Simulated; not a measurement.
## NaScSe2: reading a single point

```
Na Sc Se
1.0
     1.97239    3.41628    0.00000
    -1.97239    3.41628    0.00000
     0.00000   -2.27752    6.94790
Na Sc Se
1 1 2
Direct
  0.00000 0.00000 0.00000
  0.50000 0.50000 0.50000
  0.23958 0.23958 0.71874
  0.76042 0.76042 0.28126
```

Level: PBE, no spin polarisation; 420 eV; 8×8×8 Γ-centred mesh; fermi-dirac occupations (width 0.1 eV); the program, fixed geometry.

Question: Which orbitals make up the band edges?

Answer: Within 0.7 eV of the edges, the states project mainly on Se p (93 %) below the gap and on Sc d (87 %) above it.

Question: Is it stable against the elements?

Answer: -1.59 eV an atom against the elements' usual phases (free molecules for gases, crystals otherwise, with no correction for O₂ or N₂), so it is bound against them; other compounds may still compete. Relaxing would lower it.

Question: What is the band gap?

Answer: The gap is 1.29 eV, indirect (the least direct gap found is 1.93 eV).

Question: Are the atoms at rest?

Answer: Nearly at rest: the largest force is 0.042 eV/Å.

Question: What does the stress say?

Answer: The pressure is -0.1 GPa (compression positive), so with the atoms held at these fractions the cell is close to zero pressure.

Origin: a database entry at a rescaled volume.

Cost: 37 s on 1 thread of Arm Neoverse V2, with other jobs on the host, peak memory 0.52 GiB (start from a saved density). The time holds forces, stress, Bader, DOS, bands, ELF.
